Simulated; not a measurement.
**AlN: ideal shear of a crystal plane**

All numbers below come from DFT PBE, scalar-relativistic, plane waves, PAW. Settings: plane waves to 420 eV, k-mesh 8×8×2 (Γ-centred), Gaussian smearing 0.05 eV. No spin polarisation. Energies are free energies at this smearing, counted from the undisturbed cell; pressure is positive in compression.

Zero of the scan (relaxed at this level; this zinc-blende form isn't the usual structure):

```
CELL_PARAMETERS angstrom
2.20159 -2.20159 0.00000
2.20159 0.00000 -2.20159
8.80635 8.80635 8.80635
ATOMIC_POSITIONS crystal
Al 0.00000 0.00000 0.39580
Al 0.33333 0.33333 0.22913
Al 0.66667 0.66667 0.56247
Al 0.00000 0.00000 0.89580
Al 0.33333 0.33333 0.72913
Al 0.66667 0.66667 0.06247
N 0.66667 0.66667 0.43747
N 0.00000 0.00000 0.27080
N 0.33333 0.33333 0.60413
N 0.66667 0.66667 0.93747
N 0.00000 0.00000 0.77080
N 0.33333 0.33333 0.10413
```

The cut lies on the cell's a–b face, a (1 -1 1) plane (indices in the standard cell, whose axes needn't be the Cartesian ones shown) of area 8.40 Å², between layers 1.91 Å apart. Vector c is tilted by f times 1·a + 0·b (length 3.114 Å) with the atoms' Cartesian places fixed: one unrelaxed fault a cell. The traction is dγ/du, the slope of γ against the slip u in Å. Some rows repeat others by symmetry and weren't run.

| f | γ (mJ/m²) | traction (GPa) |
| --- | --- | --- |
| 0.0000 | 0 | 0.0 |
| 0.1000 | 195 | 12.4 |
| 0.2000 | 754 | 22.8 |
| 0.3000 | 1536 | 25.7 |
| 0.4000 | 2234 | 17.3 |
| 0.5000 | 2516 | 0.0 |
| 0.6000 | 2234 | -17.3 |
| 0.7000 | 1536 | -25.7 |
| 0.8000 | 754 | -22.8 |
| 0.9000 | 195 | -12.4 |

Problem. Read off the first barrier and the stress needed to climb it, and compare with Frenkel's sinusoid.

Solution. The first sampled maximum lies at f = 0.500, a slip of 1.56 Å, with γ ≈ 2516 mJ/m², which stands in for the unstable fault energy γ_us, and the steepest sampled slope before it is 25.7 GPa. A sinusoid γ = γ_us sin²(πu/λ) with its maximum there has λ = 3.11 Å and a largest slope πγ_us/λ = 25.4 GPa (1 mJ/m² per Å = 0.01 GPa). The stand-in is too high: the stress and forces give a traction of 19.3 GPa across the line at this point, so it is no saddle, and slip that bends off the line crosses lower.

Problem. Is there a metastable fault on this line?

Solution. Apart from points where γ returns to about zero, no local minimum shows among the samples, so at this sampling the line offers no fault for a dislocation to split on; a fault can still lie off the line.

The cut is rigid; relaxing the faces lowers these energies and usually the stresses.

Cost: 6 runs of about 2.3 core-minutes in all, on Arm Neoverse V2 (shared hosts).